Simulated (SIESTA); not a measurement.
The system is Zn.

```
CELL_PARAMETERS angstrom
2.71765 0.00000 0.00000
-0.90588 2.56223 0.00000
-0.90588 -1.28111 2.21895
ATOMIC_POSITIONS crystal
Zn 0.00000 0.00000 0.00000
```

This isn't the form of Zn at room conditions, which is hcp.

* Program: SIESTA 5.4.2
* Task: relaxation of cell and atoms
* Functional: vdW-DF2
* Potentials or basis: PseudoDojo 0.4 standard (PBE files)
* Basis: DZP (energy shift 0.02 Ry)
* Grid cutoff: 800 Ry
* Energy shift: 0.02 Ry
* k mesh: 12 × 12 × 12
* Occupations: fermi-dirac, width 0.05 eV
* Spin: no spin polarisation

At the start: pressure -23.9 GPa; volume 15.45 Å³/atom.

Question: Where does the relaxation end?

Answer: Over 8 steps the energy falls by 388.9 meV/atom and the volume is 12.00 Å³/atom (-22.3 %); space group Im-3m (No. 229, to 0.05 Å).

Step by step:
```
step  energy change (eV)  largest force (eV/Å)  pressure (GPa)  volume (Å³)
   1              0.0000                0.0000          -23.94        15.45
   2             -0.2110                0.0000          -21.38        14.00
   3              0.4647                0.0000          127.30         9.20
   4             -0.3438                0.0000          -12.89        12.85
   5             -0.3803                0.0000           -7.41        12.33
   6             -0.3848                0.0000            4.86        11.72
   7             -0.3888                0.0000            0.94        11.95
   8             -0.3889                0.0000            0.32        12.00
```

Final structure:
```cif
data_structure
_symmetry_space_group_name_H-M 'P 1'
_symmetry_Int_Tables_number 1
_cell_length_a 2.4981
_cell_length_b 2.4981
_cell_length_c 2.4981
_cell_angle_alpha 109.464
_cell_angle_beta 109.464
_cell_angle_gamma 109.464
_cell_volume 12.00
loop_
_atom_site_label
_atom_site_type_symbol
_atom_site_fract_x
_atom_site_fract_y
_atom_site_fract_z
_atom_site_occupancy
Zn1 Zn 0.00000 0.00000 0.00000 1
```

Caveat: semicore shells carry a single zeta, which can move pressures by several GPa and volumes by a few percent; the volume moved by over 15 %; the potentials were made for another functional, which shifts forces and pressure; the basis of atomic orbitals isn't converged, which shifts pressures, moduli and gaps.

The vdW-DF2 cell relaxation behind this took 70 s (wall time) on one thread of Arm Neoverse V2. The host was shared with other jobs, which can slow a run.
